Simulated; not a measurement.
**YMg (Pm-3m)**

Level of theory: DFT PBE, scalar-relativistic, plane waves, PAW.

Plane waves to 420 eV, a k mesh through Γ of 12×12×12 on the computed 2-atom cell and Gaussian smearing (0.10 eV); no spin polarisation.

The structure is relaxed at this level of theory with its symmetry kept. Whether it is the stable form of this composition wasn't checked.

```
Y Mg
1.0
     3.80313    0.00000    0.00000
     0.00000    3.80313    0.00000
     0.00000    0.00000    3.80313
Y Mg
1 1
Direct
  0.50000 0.50000 0.50000
  0.00000 0.00000 0.00000
```

Task: Formation energy from the elements' standard states (uncorrected)?

Result: -0.109 eV/atom.

Task: Density of states at the Fermi level?

Result: 3.13 states/eV per cell.

Task: Löwdin character within 0.5 eV of the Fermi level?

Result: Y 4d 78 %, unprojected 20 %.

Task: Bader charges (e)?

Result: Y (1 in the cell) 0.75, Mg (1 in the cell) -0.75.

Cost: 1 run of about 0.3 core-minutes, on Arm Neoverse V1 (shared hosts).